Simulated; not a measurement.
# SnS (Cmcm): notebook

Aim: see how the results for SnS move with the level of theory and the settings. Levels: PBEsol, PBE+D3(BJ). Tasks: relaxation of cell and atoms.

Everything below comes from runs of the program. Logs are shortened: lines on timing, memory, paths and dates and some standing lists are left out, and cuts for length are marked.

## (1) Starting point

The structure is orthorhombic, space group Cmcm (No. 63). Conventional cell: a = 4.148 Å, b = 11.480 Å, c = 4.177 Å, α = 90.00°, β = 90.00°, γ = 90.00°. Sn (site symmetry m2m) is surrounded by 5 S at 2.63 to 2.96 Å. S (site symmetry m2m) has 5 Sn at 2.63 to 2.96 Å as nearest neighbours.

Measurements of this composition are mostly on another form, of space group No. 62.

## (2) Relaxation of cell and atoms, PBEsol

The input, input.yaml:

```yaml
crystal:
  lattice:
    - [2.074, -5.74, 0.0]
    - [2.074, 5.74, 0.0]
    - [0.0, 0.0, 4.177]
  atoms:
    - { symbol: Sn, position: [0.12, 0.88, 0.75] }
    - { symbol: Sn, position: [0.88, 0.12, 0.25] }
    - { symbol: S, position: [0.349, 0.651, 0.75] }
    - { symbol: S, position: [0.651, 0.349, 0.25] }
hamiltonian:
  xc: pbesol
  pseudopotentials: { kind: paw }
kpoints:
  mp_grid: { grid: [7, 7, 7] }
scf:
  occupations: { method: fermi_dirac, width: 0.05 }
output:
  forces: true
  stress: true
relax:
  f_tol: 0.01
  max_steps: 40
  cell: { stress_tol: 0.05 }
```

Potentials or basis: built-in PAW.

Run with:

```sh
$ dft run input.yaml --threads 2 --pin off --max-ram 5632MiB --backend cpu --events-out ev --progress --plain --runs-dir out
```

What it wrote:

```text
Warning: RAYON_NUM_THREADS=2 ignored (pool sized by the plan → 2); use --threads N
Engine: dft, x86_64-unknown-linux-gnu
Pseudopotentials: kind: paw
Pseudopotential: Sn, paw, valence charge 14, recommended cutoff 420 eV (normal), Sn.paw
Pseudopotential: S, paw, valence charge 6, recommended cutoff 420 eV (normal), S.paw
Functional definition: PBEsol
  exchange = pbesol_x
  correlation = pbesol_c
Crystal: 4 atoms, lattice volume = 99.452 Å³
Basis set: ecut = 420 eV, 1941 PW (Γ), exchange–correlation on 90×90×60 points (8 copies of the dense FFT grid, shifted against one another)
Bands: 24, of which v1, the nominal top of the filled ones, is band 20 counted from 1 (19 counted from 0)
Symmetry: 8 space group operations
Space group: Cmcm (ITA 63), of the structure as read, at distance tolerance 4.6e-5 Å
k-points: 64 of 343
Non-local potential: Sn, projectors of the file, l = 0: 2, l = 1: 2, l = 2: 2, l = 3: 2
Non-local potential: S, projectors of the file, l = 0: 2, l = 1: 2, l = 2: 2
PAW form: soft (Blöchl's): semilocal exchange-correlation on the pseudo side does not see the compensation charge
PAW frozen core: Sn, regenerated for the run's functional, and the local potential with it (the file was generated under x = pbe(κ = 0.804, μ = 0.2195149727645171), c = pbe(β = 0.06672455060314922))
PAW frozen core: S, regenerated for the run's functional, and the local potential with it (the file was generated under x = pbe(κ = 0.804, μ = 0.2195149727645171), c = pbe(β = 0.06672455060314922))
PAW one-centre angular grid: Sn, 590 points (default); XC on 64 Gauss nodes
PAW one-centre angular grid: S, 110 points (default); XC on 64 Gauss nodes
Initial density: superposition of atomic densities (neutral atoms: chi_scale 0, normalization atom), corrected by the library's trained network
Initial wavefunctions: pseudopotential atomic-orbital guess
Functional: x = pbesol(κ = 0.804, μ = 0.12345679012345678), c = pbesol(β = 0.046)
SCF iter   1: F=—  HF=-13671.143430 eV  |F-HF|=—  |Δ(HF+E_count)|=         —  Δρ=5.12e-3  dr2=4.98e-2  ethr=1.77e-3  ⟨swp⟩=6.6  Hψ=7473  notcnv=0
preconditioner: auto → Resta (q_TF=auto, 2.344 Å⁻¹)  ε∞=3.2  [insulator: Δε(μ)=0.762 eV  Ē_g=15.918 eV  σ=0.050 eV  W_gap=1.00  n_scr=26 (ndim 8)  ℏωp=23.5 eV  f_vac=0.000  D(μ)=0.00/eV (n_scr^D=0)  ε∞_Penn≈3.2]
SCF iter   2: F=—  HF=-13671.128832 eV  |F-HF|=—  |Δ(HF+E_count)|=   1.46e-2  Δρ=1.43e-3  dr2=2.07e-3  ethr=1.25e-4  ⟨swp⟩=2.1  Hψ=2583  notcnv=0
SCF iter   3: F=—  HF=-13671.128368 eV  |F-HF|=—  |Δ(HF+E_count)|=   4.63e-4  Δρ=5.65e-4  dr2=2.80e-4  ethr=5.17e-6  ⟨swp⟩=2.6  Hψ=2674  notcnv=0
SCF iter   4: F=—  HF=-13671.128406 eV  |F-HF|=—  |Δ(HF+E_count)|=   3.78e-5  Δρ=1.85e-4  dr2=3.25e-5  ethr=7.01e-7  ⟨swp⟩=1.1  Hψ=1561  notcnv=0
SCF iter   5: F=—  HF=-13671.128391 eV  |F-HF|=—  |Δ(HF+E_count)|=   1.47e-5  Δρ=2.29e-5  dr2=4.76e-7  ethr=8.13e-8  ⟨swp⟩=2.4  Hψ=2167  notcnv=0
SCF iter   6: F=-13671.128392 eV  HF=-13671.128392 eV  |F-HF|=2.72e-9  |Δ(HF+E_count)|=   3.72e-7  Δρ=4.05e-6  dr2=2.39e-8  ethr=2.50e-10  ⟨swp⟩=5.0  Hψ=5976  notcnv=0
SCF 1 converged in 6 iterations: F = -13671.128392 eV  dr2 = 2.39e-8
[... 60 lines left out ...]
Basis set: ecut = 420 eV, 1805 PW (Γ), exchange–correlation on 90×90×54 points (8 copies of the dense FFT grid, shifted against one another)
Initial wavefunctions: pseudopotential atomic-orbital guess (no wavefunctions were taken with the density)
iter 1 solved again at ethr=2.02e-7 eV; its pass at ethr=3.10e-3 eV (dr2=8.07e-5 eV) is discarded
SCF iter   1: F=—  HF=-13671.252845 eV  |F-HF|=—  |Δ(HF+E_count)|=         —  Δρ=6.41e-5  dr2=5.30e-7  ethr=2.02e-7  ⟨swp⟩=3.1  Hψ=11457  notcnv=0
SCF iter   2: F=—  HF=-13671.252845 eV  |F-HF|=—  |Δ(HF+E_count)|=   8.37e-7  Δρ=3.19e-5  dr2=1.38e-7  ethr=1.32e-9  ⟨swp⟩=2.1  Hψ=2743  notcnv=0
SCF iter   3: F=—  HF=-13671.252845 eV  |F-HF|=—  |Δ(HF+E_count)|=   2.66e-7  Δρ=5.87e-6  dr2=8.47e-9  ethr=3.45e-10  ⟨swp⟩=2.1  Hψ=2809  notcnv=0
SCF iter   4: F=—  HF=-13671.252845 eV  |F-HF|=—  |Δ(HF+E_count)|=   7.64e-9  Δρ=5.38e-7  dr2=3.42e-10  ethr=2.12e-11  ⟨swp⟩=2.0  Hψ=2102  notcnv=0
SCF iter   5: F=-13671.252845 eV  HF=-13671.252845 eV  |F-HF|=7.28e-12  |Δ(HF+E_count)|=  1.18e-10  Δρ=1.42e-7  dr2=1.07e-11  ethr=1.00e-12  ⟨swp⟩=5.8  Hψ=6250  notcnv=0
SCF 7 converged in 5 iterations: F = -13671.252845 eV  dr2 = 1.07e-11
relax step   7: F+E_penalty+E_count = -13671.25284482 eV  Δ(F+E_penalty+E_count) = +1.218e-3 eV  max|allowed force component| = 1.334e-3 eV/Å  Δτ_max = 0.0000 Å  P = -0.002 GPa  Ω = 92.246 Å³  stress off target by 8.04e-3 GPa  SCF on the basis re-selected at this cell (its energy is not comparable with the rows above)  (5 SCF iters)
basis re-selected at this cell: Δ(F+E_penalty+E_count) = +1.218e-3 eV, ΔP = -0.000 GPa vs the last step (what re-selecting the basis moved, of the pressure what is left beyond the Pulay correction that the steps carried, after the strain that the cell walked since its last selection, with what the two solves' SCF thresholds leave and, on support functions, any second-order correction that the steps lacked; it is no measure of the basis error at this ecutwfc). The dense FFT grid was sized anew with the basis: this SCF ran on 45×45×27 points, the steps before it on 45×45×30, so part of this shift can come from that change (see relax.cell in the input reference). This SCF's stress stands 8.04e-3 GPa from its target on what of the cell is left free (relax.cell.stress_tol is 5.00e-2 GPa) and its largest allowed force component is 1.33e-3 eV/Å (relax.f_tol is 1.00e-2 eV/Å): within both
SCF converged after 5 iterations
Free energy (F): -13671.252845 eV
Harris-Foulkes:  -13671.252845 eV  (|F-HF|=7.28e-12)
Internal energy: -13671.252308 eV  (E = F + TS)
E sigma→0 (E₀):  -13671.252576 eV
Entropy (-TS):   -0.000537 eV (-0.134 meV/atom)
Fermi energy:    9.223301 eV
--- Per-component energies (eV) ---
  E_band       = -181.433532
  E_kinetic    = 584.901920
  E_local      = -2058.139217  (includes V_loc(G=0)·N_el)
  E_nonlocal   = -4.231042
  E_hartree    = 1188.120479
  E_xc         = -952.427412
  E_vxc        = -370.134558  (∫ρ·V_xc dr)
  E_paw        = -9292.911008  (= ΣΔE_a)
  E_vpaw       = -710.071577  (= ΣTr[D̂ρ^β])
  E_aug_tail   = 0.000002  (compensation charges beyond the density's cutoff)
  E_ewald      = -3137.259609
  E_core_change = 0.693578  (= ΣΔE_core)
  E_smearing   = -0.000537  (= −TS)
  E_closure    = 0.000000  (closes the sum)
  Σ components = -13671.252845   (vs F -13671.252845, Δ=0.00e0)
--- Forces (eV/Å), atoms counted from 1 ---
  atom   1  Sn    -0.00000000    -0.00122503    -0.00000000
  atom   2  Sn     0.00000000     0.00122503     0.00000000
  atom   3  S      0.00000000     0.00133354     0.00000000
  atom   4  S     -0.00000000    -0.00133354    -0.00000000
  max |Σ_I F_I| component: 0.00e0 eV/Å
--- Stress (GPa, compression-positive) ---
        0.008043      -0.000000       0.000000
       -0.000000      -0.006859       0.000000
        0.000000       0.000000      -0.006805
  P = ⅓ Tr σ = -0.0019 GPa (-0.019 kbar)
--- Relaxed structure (6 steps of the walk, 5 accepted, 1 SCFs on fresh bases) ---
  F+E_penalty+E_count = -13671.25284482 eV   max|allowed force component| = 1.334e-3 eV/Å   (the final SCF, on the basis selected at the relaxed cell)
  cell:  # Å, volume = 92.2465 Å³
    - [2.0192546435062733, -5.656862123572872, 0.0]
    - [2.0192546435062733, 5.656862123572872, 0.0]
    - [0.0, 0.0, 4.03787678564766]
  atoms:
    - { symbol: Sn, position: [0.12343352065175339, 0.8765664793482466, 0.75] }
    - { symbol: Sn, position: [0.8765664793482466, 0.12343352065175339, 0.25000000000000006] }
    - { symbol: S, position: [0.35231245869239547, 0.6476875413076045, 0.75] }
    - { symbol: S, position: [0.6476875413076045, 0.35231245869239547, 0.25000000000000006] }
```

Wall time 65 s (2 threads of AMD EPYC (Zen 3), shared host); peak memory 0.5 GiB.

Results:

- Free energy: -13671.2528 eV
- Relaxed volume: 23.06 Å³/atom
- Relaxed cell: a = 6.006 Å, b = 6.006 Å, c = 4.038 Å, α = 90.00°, β = 90.00°, γ = 140.71°
- Space group after relaxing (to 0.05 Å): Cmcm (No. 63)
- Energy gained by relaxing: 31.1 meV/atom
- Ionic steps: 6
- Pressure after relaxing: 0.0 GPa

The path:
```csv
step,energy change (eV),largest force (eV/Å),volume (Å³)
1,0.0000,0.4910,99.45
2,-0.1189,0.0898,93.80
3,-0.1255,0.0254,92.03
4,-0.1256,0.0115,92.30
5,-0.1257,0.0017,92.25
6,-0.1245,0.0013,92.25
```

Final structure:
```
Sn S
1.0
     2.01925   -5.65686    0.00000
     2.01925    5.65686    0.00000
     0.00000    0.00000    4.03788
Sn S
2 2
Direct
  0.12343 0.87657 0.75000
  0.87657 0.12343 0.25000
  0.35231 0.64769 0.75000
  0.64769 0.35231 0.25000
```

Caveat: the plane-wave basis is chosen anew once the cell has moved, so the energies of steps on either side of that aren't comparable; the PAW data sets come from PBE, with cores solved anew for the run's functional, which leaves a small shift of forces and pressure.

## (3) Relaxation of cell and atoms, PBE+D3(BJ)

input.yaml: that of step 2 with these lines changed.

```diff
@@ -11,4 +11,5 @@
 hamiltonian:
-  xc: pbesol
+  xc: pbe
   pseudopotentials: { kind: paw }
+  dispersion: d3bj
 kpoints:
@@ -20,2 +21,6 @@
   stress: true
+  write_density: true
+  write_potential: true
+  elf: true
+  volumetric_format: npy
 relax:
```

Potentials or basis: built-in PAW.

Run with:

```sh
$ dft run input.yaml --threads 2 --pin off --max-ram 5632MiB --backend cpu --events-out ev --progress --plain --runs-dir out
```

What it wrote:

```text
Warning: RAYON_NUM_THREADS=2 ignored (pool sized by the plan → 2); use --threads N
[... 4 set-up lines as earlier in the session ...]
Functional definition: PBE
  parameter kappa = 0.804
  parameter beta = 0.06672455060314922
  exchange = pbe_x(kappa = kappa, mu = beta*pi^2/3)
[... 131 lines left out ...]
  k-point 0: bands = ["-12.5908", "-12.5875", "-12.5626", "-12.5615", "-12.5601", "-12.5570", "-12.5246", "-12.5176", "-12.5146", "-12.4734", "-5.1753", "-3.3147", "2.8923", "3.1184", "4.0884", "4.9746", "5.3602", "6.2024", "6.7316", "8.1152", "12.3642", "12.9195", "13.0274", "13.6452"]
  k-point 1: bands = ["-12.5854", "-12.5851", "-12.5662", "-12.5658", "-12.5635", "-12.5479", "-12.5244", "-12.5162", "-12.5134", "-12.4778", "-5.0534", "-3.3232", "2.3651", "3.1471", "3.7532", "5.3987", "5.5128", "6.3301", "7.0616", "8.0031", "12.1695", "12.3687", "12.9755", "13.2708"]
  k-point 2: bands = ["-12.5811", "-12.5778", "-12.5724", "-12.5708", "-12.5611", "-12.5343", "-12.5257", "-12.5134", "-12.5114", "-12.4891", "-4.7082", "-3.4163", "1.6391", "2.5480", "3.9055", "5.7693", "5.9358", "6.6336", "7.7253", "7.8806", "11.1305", "11.2404", "11.3825", "12.2584"]
  k-point 63: bands = ["-12.5812", "-12.5749", "-12.5744", "-12.5709", "-12.5523", "-12.5473", "-12.5190", "-12.5108", "-12.5005", "-12.4958", "-4.0775", "-3.7499", "0.7339", "1.1974", "6.2684", "6.4061", "6.7467", "6.8219", "7.6270", "8.2489", "10.1704", "11.0459", "11.0844", "11.5847"]
--- Relaxed structure (6 steps of the walk, 5 accepted, 1 SCFs on fresh bases) ---
  F+E_penalty+E_count = -13855.67224128 eV   max|allowed force component| = 3.653e-3 eV/Å   (the final SCF, on the basis selected at the relaxed cell)
  cell:  # Å, volume = 93.4933 Å³
    - [2.028008112226046, -5.676515947778887, 0.0]
    - [2.028008112226046, 5.676515947778887, 0.0]
    - [0.0, 0.0, 4.060680245933952]
  atoms:
    - { symbol: Sn, position: [0.12334546671647251, 0.8766545332835275, 0.7500000000000002] }
    - { symbol: Sn, position: [0.8766545332835275, 0.12334546671647251, 0.25000000000000006] }
    - { symbol: S, position: [0.3522636120015303, 0.6477363879984697, 0.7500000000000002] }
    - { symbol: S, position: [0.6477363879984697, 0.3522636120015303, 0.25000000000000006] }
```

Run time: 61 s. Hardware: 2 threads of AMD EPYC (Zen 3), shared host; peak memory 0.51 GiB.

Results:

| Quantity | Value |
| --- | --- |
| Free energy | -13855.6722 eV |
| Relaxed volume | 23.37 Å³/atom |
| Relaxed cell | a = 6.028 Å, b = 6.028 Å, c = 4.061 Å, α = 90.00°, β = 90.00°, γ = 140.68° |
| Space group after relaxing (to 0.05 Å) | Cmcm (No. 63) |
| Energy gained by relaxing | 22.2 meV/atom |
| Ionic steps | 6 |
| Pressure after relaxing | 0.0 GPa |
| Largest force after relaxing | 0.004 eV/Å |
| Band gap on the k mesh | 0.34 eV, indirect (least direct gap 0.96 eV) |

Forces on the atoms (eV/Å):
```
Sn   0.000  0.004  0.000
Sn   0.000 -0.004  0.000
S    0.000  0.000  0.000
S    0.000  0.000  0.000
```

The path:
| step | energy change (eV) | largest force (eV/Å) | volume (Å³) |
| --- | --- | --- | --- |
| 1 | 0.0000 | 0.4236 | 99.45 |
| 2 | -0.0875 | 0.0483 | 93.78 |
| 3 | -0.0881 | 0.0190 | 93.71 |
| 4 | -0.0896 | 0.0238 | 93.71 |
| 5 | -0.0899 | 0.0034 | 93.49 |
| 6 | -0.0888 | 0.0037 | 93.49 |

Final structure:
```cif
data_structure
_symmetry_space_group_name_H-M 'P 1'
_symmetry_Int_Tables_number 1
_cell_length_a 6.0279
_cell_length_b 6.0279
_cell_length_c 4.0607
_cell_angle_alpha 90.000
_cell_angle_beta 90.000
_cell_angle_gamma 140.680
_cell_volume 93.49
loop_
_atom_site_label
_atom_site_type_symbol
_atom_site_fract_x
_atom_site_fract_y
_atom_site_fract_z
_atom_site_occupancy
Sn1 Sn 0.12335 0.87665 0.75000 1
Sn2 Sn 0.87665 0.12335 0.25000 1
S1 S 0.35226 0.64774 0.75000 1
S2 S 0.64774 0.35226 0.25000 1
```

Caveat: odd divisions of the mesh miss points on the zone boundary, where band edges often lie, so the gap on the mesh can be too wide; the plane-wave basis is chosen anew once the cell has moved, so the energies of steps on either side of that aren't comparable; spin-orbit coupling is left out, which moves the levels of the heavy elements. A k mesh can miss the band edges.
